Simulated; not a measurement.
**Relaxation of BaAlGe**

Method: DFT PBE, scalar-relativistic, plane waves, PAW. Settings: 420 eV cutoff, 12×12×10 k-mesh, Gaussian smearing of 0.10 eV, no spin polarisation.

What was changed: relaxed at 30 GPa.

Other phases may be more stable at this pressure.

Input:

```yaml
crystal:
  lattice:
    - [4.0431857583, 0.0, 0.0]
    - [-2.0215928791, 3.5015015789, 0.0]
    - [0.0, 0.0, 4.5044414368]
  atoms:
    - { symbol: Ba, position: [0.0, 0.0, 0.0] }
    - { symbol: Al, position: [0.6666666667, 0.3333333333, 0.5] }
    - { symbol: Ge, position: [0.3333333333, 0.6666666667, 0.5] }
basis:
  ecutwfc: 420
kpoints:
  mp_grid: { grid: [12, 12, 10] }
hamiltonian:
  xc: pbe
scf:
  occupations: { method: gaussian, width: 0.1 }
output:
  forces: true
  stress: true
  eigenvalues: true
relax:
  adjacent_minimum: "off"
  f_tol: 0.008
  max_steps: 50
  cell: { stress_tol: 0.08, p_target: 30.0 }
```

F is the free energy. Steps run on the plane waves of an earlier cell, but the last one, and at times one on the way, on a freshly chosen basis, so a repeated geometry can differ a little in energy. The relaxation lowers the enthalpy F + PV at the target pressure, so F itself can rise.

Steps:

| step | F − F(1) (eV) | largest force component (eV/Å) | V (Å³/atom) | P (GPa) |
| --- | --- | --- | --- | --- |
| 1 | 0.0000 | 0.000 | 21.257 | 23.81 |
| 2 | 0.7758 | 0.000 | 19.743 | 33.01 |
| 3 | 0.5639 | 0.000 | 20.101 | 30.34 |
| 4 | 0.5531 | 0.000 | 20.116 | 30.01 |
| 5 | 0.5699 | 0.000 | 20.084 | 30.00 |
| 6 | 0.5703 | 0.000 | 20.084 | 29.99 |

Relaxed structure:

```cif
data_structure
_symmetry_space_group_name_H-M 'P 1'
_symmetry_Int_Tables_number 1
_cell_length_a 4.0454
_cell_length_b 4.0454
_cell_length_c 4.2514
_cell_angle_alpha 90.000
_cell_angle_beta 90.000
_cell_angle_gamma 120.000
_cell_volume 60.25
loop_
_atom_site_label
_atom_site_type_symbol
_atom_site_fract_x
_atom_site_fract_y
_atom_site_fract_z
_atom_site_occupancy
Ba1 Ba 0.00000 0.00000 0.00000 1
Al1 Al 0.66667 0.33333 0.50000 1
Ge1 Ge 0.33333 0.66667 0.50000 1
```

The structure is hexagonal, space group P-6m2 (No. 187). The conventional cell has a = 4.045 Å, b = 4.045 Å, c = 4.251 Å, α = 90.00°, β = 90.00°, γ = 120.00°. Ba (site symmetry -6m2) is surrounded by 6 Al at 3.16 Å and 6 Ge at 3.16 Å. Al (site symmetry -6m2) is surrounded by 3 Ge at 2.34 Å. Ge (site symmetry -6m2) is surrounded by 3 Al at 2.34 Å.

The run converged. The run took of the order of 110 core-seconds.